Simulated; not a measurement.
Gradients around a point defect in ZrO2 with Te replacing O

Defect: Te replacing O, neutral cell, 48 atoms; a supercell of ZrO2 (space group Pca2_1) built from a computed structure from the Materials Project (it need not be an observed phase), with the ions relaxed around the defect (PBE).

```xyz
48
Lattice="-5.2834 5.0747 5.1011 5.2834 -5.0747 5.1011 5.2834 5.0747 -5.1011" Properties=species:S:1:pos:R:3 pbc="T T T"
Zr   -0.1268    3.5421    3.8732
Zr    5.5511   -1.3071    3.6982
Zr    5.4147    3.7604   -1.3139
Zr    5.3703    3.7488    3.7847
Zr    2.7819    1.3771    3.7799
Zr    2.8467    1.3526   -1.4174
Zr    8.2152    1.9472   -1.1994
Zr    2.7334    6.3771   -1.2843
Zr    5.1538    1.3112    1.2604
Zr   -0.1314    6.3962    1.2211
Zr   -0.1816    1.3193    6.3900
Zr   -0.1997    1.3455    1.2421
Zr    2.5151    3.5492    0.9870
Zr    2.4738    3.7035    6.2486
Zr   -2.8786    3.7635    6.3057
Zr    2.4393   -1.2700    6.4542
O     1.1905    2.2960    2.4594
O     1.3526    2.3277    7.5380
O     1.2559    7.4469    2.5354
O     6.4681    2.3326    2.5683
Te    2.2576    4.5930    3.4591
O     7.3117   -0.4286    3.0966
O     1.9945   -0.4161    3.1905
O     1.9395   -0.4143    8.3039
O     4.6109    0.4152    3.1986
O    -0.7087    5.3398    3.0461
O     4.7597    5.6870    3.2396
O     4.6411    5.4957   -1.9146
O     3.8929    2.6293    2.3842
O     3.9402    2.7638   -2.6346
O     3.9850   -2.1354    2.4741
O    -1.5061    2.6787    2.5706
O     0.7904    4.7343    0.4652
O     5.8367   -0.5176    0.7699
O     0.6163   -0.4012    0.6009
O     0.6387   -0.4169    5.7761
O     4.0879    2.6243   -0.1316
O     4.0673    2.6716    5.0581
O    -1.3954    2.6363    5.1615
O     4.1366   -2.1177    5.1817
O     3.3173    0.3430    0.5153
O     3.2858    0.4266    5.7349
O     3.3802    5.3182    0.4989
O     8.5607    0.5293    0.7934
O     1.3739    2.2452   -0.1503
O     1.2617    2.1900    5.0452
O     1.3586    7.4279   -0.0296
O     6.6893    2.4215    0.0413
```

Atoms are numbered from 1 in the order listed; like atoms form one site, named after its first atom.

The defect sits at fractional position (0.7916, 0.5527, 0.6662).

Level of theory: DFT, PBE, plane waves and PAW, scalar-relativistic, 420 eV cutoff, Γ-centred 3×3×3 k-points, Fermi–Dirac smearing 0.01 eV.

C_Q = eQV_zz/h, which is 24.18 MHz for Q = 1 b and V_zz = 10²¹ V/m²; η = (V_xx − V_yy)/V_zz.

Moments used: Q(91Zr) = -176.0 mb; Q(17O) = -25.58 mb. A dash for C_Q marks nuclei without such a moment.

The last gradient column comes from a run on the pure host: its own cell of 12 atoms at the same lattice, PBE, 5×5×5 k-points, ions relaxed with PBE. Small differences can come from the two k-meshes. Its pressure is 4 GPa.

(1) List the sites by distance from the defect with their parameters.

## Answers

(1) The run is not spin-polarised.

| site | atoms alike | distance (Å) | to the next image (Å) | V_zz (10²¹ V/m²) | η | C_Q (MHz) | V_zz (η) in the pure host |
| --- | --- | --- | --- | --- | --- | --- | --- |
| Te | 1 | 0.00 | 8.93 | 12.51 | 0.41 | – | O -2.52 (0.60) |
| Zr7 | 1 | 2.56 | 7.07 | 13.86 | 0.91 | -59.0 | -4.04 (0.89) |
| Zr1 | 1 | 2.64 | 6.82 | 12.71 | 0.61 | -54.1 | -4.04 (0.89) |
| Zr13 | 1 | 2.70 | 6.96 | 8.68 | 0.59 | -36.9 | -4.04 (0.89) |
| O17 | 1 | 2.72 | 6.50 | 2.70 | 0.59 | -1.67 | 2.01 (0.17) |
| O27 | 1 | 2.74 | 6.89 | -4.27 | 0.29 | 2.64 | -2.52 (0.60) |
| O29 | 1 | 2.77 | 6.26 | 2.56 | 0.87 | -1.58 | 2.01 (0.17) |
| O44 | 1 | 2.83 | 6.47 | 2.42 | 0.82 | -1.50 | -2.52 (0.60) |
| Zr14 | 1 | 2.94 | 6.97 | 5.82 | 0.20 | -24.7 | -4.04 (0.89) |
| O34 | 1 | 2.95 | 6.74 | -3.08 | 0.61 | 1.91 | -2.52 (0.60) |
| O46 | 1 | 3.05 | 6.15 | 2.10 | 0.90 | -1.30 | 2.01 (0.17) |
| O38 | 1 | 3.09 | 5.85 | 1.50 | 0.92 | -0.925 | 2.01 (0.17) |
| O28 | 1 | 5.09 | 5.46 | -2.61 | 0.63 | 1.61 | -2.52 (0.60) |
| Zr2 | 1 | 5.32 | 5.38 | 5.89 | 0.46 | -25.1 | -4.04 (0.89) |

The nearest sites are listed, then the nearest (where missing) and the farthest of each element: 14 of 48 sites, with |V_zz| up to 10.56 on the others.

Against the pure host, among the host's own atoms, the gradient tensor moves most on Zr7 at 2.56 Å, by 15.33 along its most changed direction (V_zz from -4.04 to 13.86, now along another axis); on Zr2, the farthest listed (5.32 Å), it moves by 5.54. On Zr7, Zr1, Zr13, O44, Zr14 and Zr2 the largest value lies along another axis than in the host, so the two V_zz can't be compared directly.

The impurity has 6 Zr at 2.56–3.27 Å; also 1 Zr at 3.74 Å. It stands 0.5 Å off the host's site.

The defect repeats with the cell of 48 atoms, so it feels its images. O28 and Zr2 lie about as near to a second image as to the first, so V_zz and η there (zeros too) aren't those beside a lone defect. Without spin–orbit coupling the gradients at and beside Te can be off by some per cent, at some sites by more. The cell keeps the host's lattice, and with the defect in it the PBE pressure is 10 GPa. Where η is near 1 the sign of V_zz means little.

Time and hardware: of two timed runs behind this (inputs of 12 to 48 atoms), the shorter took 45 s of wall time and the longer 4.8 min, on 1 to 4 threads of Arm Neoverse V2 or Intel Xeon Platinum 8488C (Sapphire Rapids). Launch command of the longer: `dft run input.yaml --threads 4 --pin off --max-ram 8192MiB --backend cpu --events-out ev --progress --plain --runs-dir out`. The machines were shared, and the program was a development build.
